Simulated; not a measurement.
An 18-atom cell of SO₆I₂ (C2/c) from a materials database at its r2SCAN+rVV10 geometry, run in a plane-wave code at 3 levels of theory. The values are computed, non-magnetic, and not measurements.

The PBE+SOC input:
```yaml
crystal:
  lattice:
    - [7.5995380707, -2.3398652917, -0.0178087618]
    - [7.5995380707, 2.3398652917, -0.0178087618]
    - [-5.6429231928, 0.0, 8.04601777]
  atoms:
    - { symbol: S, position: [0.1853829728, 0.8146170272, 0.25] }
    - { symbol: S, position: [0.8146170272, 0.1853829728, 0.75] }
    - { symbol: I, position: [0.5466589193, 0.1263075588, 0.2469088271] }
    - { symbol: I, position: [0.8736924412, 0.4533410807, 0.2530911729] }
    - { symbol: I, position: [0.4533410807, 0.8736924412, 0.7530911729] }
    - { symbol: I, position: [0.1263075588, 0.5466589193, 0.7469088271] }
    - { symbol: O, position: [0.3402856397, 0.616895845, 0.3529014409] }
    - { symbol: O, position: [0.383104155, 0.6597143603, 0.1470985591] }
    - { symbol: O, position: [0.6597143603, 0.383104155, 0.6470985591] }
    - { symbol: O, position: [0.616895845, 0.3402856397, 0.8529014409] }
    - { symbol: O, position: [0.9080081679, 0.9026085893, 0.1312961879] }
    - { symbol: O, position: [0.0973914107, 0.0919918321, 0.3687038121] }
    - { symbol: O, position: [0.725778266, 0.7058742175, 0.6416465111] }
    - { symbol: O, position: [0.2941257825, 0.274221734, 0.8583534889] }
    - { symbol: O, position: [0.274221734, 0.2941257825, 0.3583534889] }
    - { symbol: O, position: [0.7058742175, 0.725778266, 0.1416465111] }
    - { symbol: O, position: [0.9026085893, 0.9080081679, 0.6312961879] }
    - { symbol: O, position: [0.0919918321, 0.0973914107, 0.8687038121] }
kpoints:
  mp_grid: { grid: [6, 6, 4] }
  band_path:
    path:
      - [0.0, 0.0, 0.0]
      - [-0.285473634, 0.285473634, 0.0]
      - [-0.714526366, -0.285473634, 0.0]
      - [-0.5, -0.5, 0.0]
      - [-0.5, -0.5, 0.5]
      - [-0.7461334259, -0.2538665741, 0.5]
      - [-0.2538665741, 0.2538665741, 0.5]
      - [0.0, 0.0, 0.5]
      - [-0.5, 0.0, 0.5]
      - [-0.0285473634, 0.0285473634, 0.0]
    npoints: 1
hamiltonian:
  xc: pbe
scf:
  occupations: { method: fixed }
  n_extra_bands: 16
magnetization:
  noncollinear: true
  spin_orbit: true
output:
  forces: true
  stress: true
  eigenvalues: true
  write_density: true
  write_potential: true
  elf: true
  volumetric_format: npy
```

Main results, then, where recorded, the levels near the gap in eV from the Fermi energy (columns number the bands from 0), one row a point of the path (Γ, C, C₂, Y₂, M₂, D, D₂, A, L₂, Γ–C (0.10)):
```
Crystal: 18 atoms, lattice volume = 285.677 Å³
Symmetry: 4 space group operations + 4 with time reversal
Magnetic group: BNS 15.86 (UNI 93)
```
```
Basis set: ecut = 420 eV, 5587 PW (Γ)
k-points: 47 of 144
SCF 1 converged in 11 iterations: F = -38658.863978 eV  dr2 = 6.69e-9
Free energy (F): -38658.863978 eV
Fermi energy:    5.509009 eV
--- Forces (eV/Å), atoms counted from 1 ---
  atom   1  S       0.00000      0.02363      0.00000
  atom   2  S       0.00000    -0.02363      0.00000
  atom   3  I       0.41166      0.05510    -0.00205
  atom   4  I     -0.41166      0.05510      0.00205
  atom   5  I     -0.41166    -0.05510      0.00205
  atom   6  I       0.41166    -0.05510    -0.00205
  atom   7  O     -0.36206    -0.32107      0.37689
  atom   8  O       0.36206    -0.32107    -0.37689
  atom   9  O       0.36206      0.32107    -0.37689
  atom  10  O     -0.36206      0.32107      0.37689
  atom  11  O     -0.26929      0.32573    -0.42997
  atom  12  O       0.26929      0.32573      0.42997
  atom  13  O       0.04849      0.04264    -0.33389
  atom  14  O     -0.04849      0.04264      0.33389
  atom  15  O     -0.04849    -0.04264      0.33389
  atom  16  O       0.04849    -0.04264    -0.33389
  atom  17  O     -0.26929    -0.32573    -0.42997
  atom  18  O       0.26929    -0.32573      0.42997
--- Stress (GPa, compression-positive) ---
        6.057177       0.000000      -0.113981
        0.000000       5.694382       0.000000
       -0.113980       0.000000       5.050318
  P = ⅓ Tr σ = 5.6006 GPa (56.006 kbar)
```

The PBE+SOC gap is indirect, 1.85 eV (Γ–V₂ (0.33 of the way from Γ) to Γ), below the direct gap of 1.96 eV at Γ–C (0.10 of the way from Γ).

HSE06. Against the first input these blocks differ (the band path and keys that only write files left aside):
```yaml
kpoints:
  mp_grid: { grid: [4, 4, 2] }
hamiltonian:
  xc: hse06
scf:
  occupations: { method: fixed }
  n_extra_bands: 8
```
(magnetization left out)

```
Basis set: ecut = 420 eV, 5587 PW (Γ)
k-points: 14 of 32
SCF 1 stopped early in 5 iterations: F = -38646.577173 eV  dr2 = 9.99e-5
Exchange kernel: α = 0.2500, screened, ω = 0.2079 Å⁻¹, Wigner–Seitz truncation, v(0) = 1045.2188 eV·Å³, q-mesh 4×4×2
SCF 2 stopped early in 7 iterations: F = -38661.519551 eV  dr2 = 2.08e-5
hybrid outer 1: dexx = +8.645e-2 eV, tail = 6.76e-4 eV
SCF 3 converged in 5 iterations: F = -38661.519598 eV  dr2 = 1.57e-9
hybrid outer 2: dexx = +7.182e-6 eV, tail = 1.05e-7 eV, Δε = 4.04e-3 eV, ΔF = 1.97e-2 eV/Å
SCF 4 converged in 2 iterations: F = -38661.519598 eV  dr2 = 9.37e-10
hybrid outer 3: dexx = +3.655e-9 eV, tail = 2.19e-9 eV, Δε = 3.82e-5 eV, ΔF = 1.24e-4 eV/Å
Free energy (F): -38661.519598 eV
Fermi energy:    4.569913 eV
--- Forces (eV/Å), atoms counted from 1 ---
  atom   1  S       0.00000      0.03397      0.00000
  atom   2  S       0.00000    -0.03397      0.00000
  atom   3  I     -0.42999    -0.08747      0.02361
  atom   4  I       0.42999    -0.08747    -0.02361
  atom   5  I       0.42999      0.08747    -0.02361
  atom   6  I     -0.42999      0.08747      0.02361
  atom   7  O       0.18343      0.17451    -0.41410
  atom   8  O     -0.18343      0.17451      0.41410
  atom   9  O     -0.18343    -0.17451      0.41410
  atom  10  O       0.18343    -0.17451    -0.41410
  atom  11  O       0.09824    -0.17687      0.44287
  atom  12  O     -0.09824    -0.17687    -0.44287
  atom  13  O     -0.00934    -0.09776      0.49803
  atom  14  O       0.00934    -0.09776    -0.49803
  atom  15  O       0.00934      0.09776    -0.49803
  atom  16  O     -0.00934      0.09776      0.49803
  atom  17  O       0.09824      0.17687      0.44287
  atom  18  O     -0.09824      0.17687    -0.44287
--- Stress (GPa, compression-positive) ---
       -1.498832       0.000000       0.219378
        0.000000      -0.943155       0.000000
        0.219379       0.000000      -0.334373
  P = ⅓ Tr σ = -0.9255 GPa (-9.255 kbar)
```
```tsv
band_72	band_73	band_74	band_75	band_76	band_77	band_78
-0.544	-0.452	-0.349	-0.148	3.090	3.249	3.324
-0.714	-0.475	-0.354	-0.222	3.760	3.882	3.980
-0.714	-0.475	-0.354	-0.222	3.760	3.882	3.980
-0.740	-0.515	-0.250	0.000	3.775	3.964	4.011
-0.491	-0.491	-0.301	-0.301	3.837	3.837	4.090
-0.678	-0.678	-0.279	-0.279	4.023	4.023	4.205
-0.678	-0.678	-0.279	-0.279	4.023	4.023	4.205
-0.429	-0.429	-0.278	-0.278	3.197	3.197	3.538
-0.836	-0.615	-0.293	-0.233	3.910	3.927	4.392
-0.575	-0.460	-0.353	-0.084	3.144	3.293	3.382
```

HSE06 gives an indirect gap of 3.09 eV, from Y₂ to Γ; the least direct gap is 3.23 eV at Γ–C (0.10 of the way from Γ). With the atoms held, the mean pressure is -0.9 GPa (compression positive). The stress of a hybrid is loosely converged here.

Problem. In the first input these blocks are replaced (the band path and keys that only write files left aside):
```yaml
kpoints:
  mp_grid: { grid: [4, 4, 2] }
hamiltonian:
  xc: pbe0
scf:
  occupations: { method: fixed }
  n_extra_bands: 8
```
(magnetization left out)
What comes out?

Solution.
```
Basis set: ecut = 420 eV, 5587 PW (Γ)
k-points: 14 of 32
SCF 1 stopped early in 5 iterations: F = -38646.573038 eV  dr2 = 1.00e-4
Exchange kernel: α = 0.2500, full range, Wigner–Seitz truncation, v(0) = 14896.5167 eV·Å³, q-mesh 4×4×2
SCF 2 stopped early in 7 iterations: F = -38659.363673 eV  dr2 = 3.90e-5
hybrid outer 1: dexx = +1.226e-1 eV, tail = 8.47e-4 eV
SCF 3 converged in 6 iterations: F = -38659.364209 eV  dr2 = 2.31e-9
hybrid outer 2: dexx = +2.203e-5 eV, tail = 3.04e-7 eV, Δε = 5.07e-3 eV, ΔF = 2.07e-2 eV/Å
SCF 4 converged in 2 iterations: F = -38659.364211 eV  dr2 = 2.09e-9
hybrid outer 3: dexx = +6.399e-9 eV, tail = 4.71e-9 eV, Δε = 5.17e-5 eV, ΔF = 1.66e-4 eV/Å
Free energy (F): -38659.364211 eV
Fermi energy:    4.184951 eV
--- Forces (eV/Å), atoms counted from 1 ---
  atom   1  S       0.00000      0.03334      0.00000
  atom   2  S       0.00000    -0.03334      0.00000
  atom   3  I     -0.45008    -0.09083      0.02638
  atom   4  I       0.45008    -0.09083    -0.02638
  atom   5  I       0.45008      0.09083    -0.02638
  atom   6  I     -0.45008      0.09083      0.02638
  atom   7  O       0.18921      0.18039    -0.42442
  atom   8  O     -0.18921      0.18039      0.42442
  atom   9  O     -0.18921    -0.18039      0.42442
  atom  10  O       0.18921    -0.18039    -0.42442
  atom  11  O       0.10224    -0.18225      0.45276
  atom  12  O     -0.10224    -0.18225    -0.45276
  atom  13  O     -0.00754    -0.10079      0.50973
  atom  14  O       0.00754    -0.10079    -0.50973
  atom  15  O       0.00754      0.10079    -0.50973
  atom  16  O     -0.00754      0.10079      0.50973
  atom  17  O       0.10224      0.18225      0.45276
  atom  18  O     -0.10224      0.18225    -0.45276
--- Stress (GPa, compression-positive) ---
       -1.625669       0.000000       0.215473
        0.000000      -1.064265       0.000000
        0.215476       0.000000      -0.476912
  P = ⅓ Tr σ = -1.0556 GPa (-10.556 kbar)
```
```tsv
band_72	band_73	band_74	band_75	band_76	band_77	band_78
-0.550	-0.437	-0.352	-0.152	3.823	3.988	4.063
-0.719	-0.477	-0.349	-0.210	4.503	4.628	4.732
-0.719	-0.477	-0.349	-0.210	4.503	4.628	4.732
-0.751	-0.527	-0.254	0.000	4.527	4.720	4.767
-0.499	-0.499	-0.307	-0.307	4.590	4.590	4.847
-0.685	-0.685	-0.272	-0.272	4.774	4.774	4.961
-0.685	-0.685	-0.272	-0.272	4.774	4.774	4.961
-0.425	-0.425	-0.284	-0.284	3.933	3.933	4.283
-0.844	-0.622	-0.287	-0.226	4.659	4.677	5.154
-0.581	-0.454	-0.356	-0.080	3.877	4.034	4.122
```
The PBE0 gap is indirect, 3.82 eV (Y₂ to Γ), below the direct gap of 3.96 eV at Γ–C (0.10 of the way from Γ). The mean pressure at these positions is -1.1 GPa, compression counted positive. The stress of a hybrid is loosely converged here.

The hybrids run on coarser meshes, which limits their stresses and small splittings of levels.

Totals of different functionals, or with and without spin-orbit coupling, can't be compared.

Only the levels marked +SOC include spin-orbit coupling.

The meshes of the hybrids are coarse, so their gaps aren't converged to the digits shown.

Timing: 6 timed runs behind this (inputs of 18 atoms) needed 7 to 85 s of wall time each (median 49 s), on one NVIDIA H100 GPU, with 4 threads of AMD EPYC 7R13 (Zen 3). Among them: PBE band structure, 7 s; r2SCAN+rVV10 relaxation, 54 s; PBE0 single point, 61 s; HSE06 single point, 85 s. The times give a sense of scale, and aren't a controlled comparison. The hosts were shared, and the program was a development build.
